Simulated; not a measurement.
A plane-wave DFT run (scalar-relativistic PAW potentials unless the input names others): input and command.

```yaml
crystal:
  lattice:
    - [3.4107075963, 0.0, 0.0]
    - [-1.7053537981, 4.7174039811, 0.0]
    - [0.0, 0.0, 28.3181619798]
  atoms:
    - { symbol: As, position: [0.29797901, 0.5592913533, 0.2648476976] }
    - { symbol: Nb, position: [0.7091408105, 0.3816149544, 0.3315730768] }
    - { symbol: As, position: [0.9939312297, 0.9511957927, 0.3531247435] }
    - { symbol: As, position: [0.2710947359, 0.5055228051, 0.4048211359] }
    - { symbol: Nb, position: [0.555885155, 0.0751036434, 0.4263728026] }
    - { symbol: As, position: [0.9670469555, 0.8974272444, 0.4930981818] }
    - { symbol: As, position: [0.7074321096, 0.3781975526, 0.5069018182] }
    - { symbol: Nb, position: [0.1185939101, 0.2005211536, 0.5736271974] }
    - { symbol: As, position: [0.4033843293, 0.7701019919, 0.5951788641] }
    - { symbol: As, position: [0.6805478355, 0.3244290043, 0.6468752565] }
    - { symbol: Nb, position: [0.9653382546, 0.8940098426, 0.6684269232] }
    - { symbol: As, position: [0.3765000552, 0.7163334437, 0.7351523024] }
basis:
  ecutwfc: 420
kpoints:
  mp_grid: { grid: [11, 8, 1] }
hamiltonian:
  xc: pbe
scf:
  occupations: { method: gaussian, width: 0.1 }
  max_iter: 3
output:
  forces: true
  eigenvalues: true
  stress: true
efield:
  axis: 3
  dipole_correction: true
  ramp_width: 0.04
```

```bash
dft run input.yaml --threads 1 --pin off --max-ram 2560MiB --backend cpu --events-out ev --progress --plain --runs-dir out
```

Abridged log:
```
Warning: crystal.symmetry: narrowed to the stabiliser of the k-point mesh — unitary ops 2 → 1; excluded 1 operation that carries a point of the 11×8×1 mesh (shift [0, 0, 0]) off the mesh (the run samples exactly the mesh kpoints.mp_grid names, as under crystal.symmetry.detect: false, and its converged state has the mesh's symmetry, not the crystal's; ε∞, the Born charges and the force constants of a linear response (`dielectric:` by the response, `phonons.method: dfpt`) are averaged over those of the crystal's operations that the state keeps within a tolerance, where `mesh_tensors`, `unaverage ...
Basis set: ecut = 420 eV, 8957 PW (Γ), exchange–correlation on 48×72×384 points (8 copies of the dense FFT grid, shifted against one another)
Bands: 104, of which v1, the nominal top of the filled ones, is band 86 counted from 1 (85 counted from 0)
Symmetry: 1 space group operations
k-points: 45 of 88 (time reversal used)
SCF iter   1: F=—  HF=-57061.361186 eV  |F-HF|=—  |Δ(HF+E_count)|=         —  Δρ=4.94e-3  dr2=1.23e0  ethr=1.77e-3  p=0.000 e·Å  D=3.49e-13 V/Å  ΔV_dip= 0.00 eV  dr2_dipole=5.66e-10  V_vac-E_F(+/−)=5.70/5.71 eV  ⟨swp⟩=9.6  Hψ=48367  notcnv=0
efield: sawtooth ramp at fractional position 0.9800 (placed from the atoms, in the widest stretch of the axis that holds none; the zero of the levels goes with the place), width 0.0400; the density the first Hamiltonian is built on has a dipole p = 0.000 e·Å; the dipole correction subtracts the counter field D = 3.49e-13 V/Å, which shifts the + side's vacuum level by  0.00 eV against the − side's; the planar-averaged density in the ramp window peaks in size at 1.4e-5 e/Å³
SCF iter   2: F=—  HF=-57061.331343 eV  |F-HF|=—  |Δ(HF+E_count)|=   2.98e-2  Δρ=2.00e-3  dr2=3.49e-2  ethr=7.15e-4  p=0.000 e·Å  D=1.18e-6 V/Å  ΔV_dip= 0.00 eV  dr2_dipole=4.06e-8  V_vac-E_F(+/−)=5.59/5.59 eV  ⟨swp⟩=8.0  Hψ=29108  notcnv=0
SCF iter   3: F=—  HF=-57061.328532 eV  |F-HF|=—  |Δ(HF+E_count)|=   2.81e-3  Δρ=1.28e-3  dr2=4.23e-2  ethr=2.03e-5  p= 0.000 e·Å  D=-5.52e-6 V/Å  ΔV_dip=0.00 eV  dr2_dipole=3.31e-7  V_vac-E_F(+/−)=5.57/5.57 eV  ⟨swp⟩=6.9  Hψ=26207  notcnv=0
```

Question: What should be changed?

Answer: The fault is too few SCF iterations (scf.max_iter: not typed → 3, the first being the value of the sound run). Setting it back cures it. The log, from which this was withheld above, says: «Error: did not converge after 3 iterations: dr2 = 4.23e-2 (threshold 1.00e-7), under the density mixer `msr1`, which `scf.mixing.algorithm: auto` chose by the deck's other keys (type `scf.mixing.algorithm: msr1` to keep it); raise `scf.max_iter`, which need not help a stalled SCF, or adjust the mixing (`scf.mixing`) or, under a smearing, its width (`scf.occupations.width` …» The run stopped without converging. A reference run from the same start on usual settings converged with pressure -1.59 GPa (averaged over a cell that holds vacuum), largest force 0.596 eV/Å, no gap on the mesh.

The run took 120 s on 1 thread of Intel(R) Xeon(R) 6975P-C (Granite Rapids) (shared host), peak memory 1.6 GiB.